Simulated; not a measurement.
# What is wrong with this input? (Mo2N)

Someone meant to compute Mo2N with PBE, plane waves and PAW and wrote this input.

```yaml
crystal:
  lattice:
    - [-2.1, 2.1, 4.0]
    - [2.1, -2.1, 4.0]
    - [2.1, 2.1, -4.0]
  atoms:
    - { symbol: Mo, position: [0.258, 0.258, 0.0] }
    - { symbol: Mo, position: [0.008, 0.508, 0.5] }
    - { symbol: Mo, position: [0.492, 0.992, 0.5] }
    - { symbol: Mo, position: [0.742, 0.742, 0.0] }
    - { symbol: "N", position: [0.0, 0.0, 0.0] }
    - { symbol: "N", position: [0.75, 0.25, 0.5] }
basis:
  ecutwfc: 420
kpoints:
  mp_grid: { grid: [12, 12, 12] }
hamiltonian:
  xc: pbe
scf:
  occupations: { method: gaussian, width: 0.1 }
  n_extra_bands: 0
output:
  forces: true
  stress: true
  eigenvalues: true
```

Command:

```bash
dft run input.yaml --threads 1 --pin off --max-ram 2560MiB --backend cpu --events-out ev --progress --plain --runs-dir out
```

From the log:

```text
Error: inconsistent input (scf.n_extra_bands, scf.occupations.method): n_bands = 33 leaves no empty band above the 33 bands per channel that the deck's 66 electrons occupy, and the occupations search for the Fermi level (a smearing at a finite width, or tetrahedra): a level found among occupied bands alone can fill a metal as an insulator …
```

Problem. Name the fault and the cure.

Solution. The fault is no empty bands beside a smearing. A smearing spreads electrons over states above the Fermi level, and these must be among the bands solved. The cure is more bands.

Mended input, as a difference:

```diff
 scf:
-  n_extra_bands: 0
```

Result of the mended run: a pressure of 10.62 GPa, no gap.

The mended run took 37 s on 1 thread of Arm Neoverse V2, on a shared host, peak memory 0.55 GiB.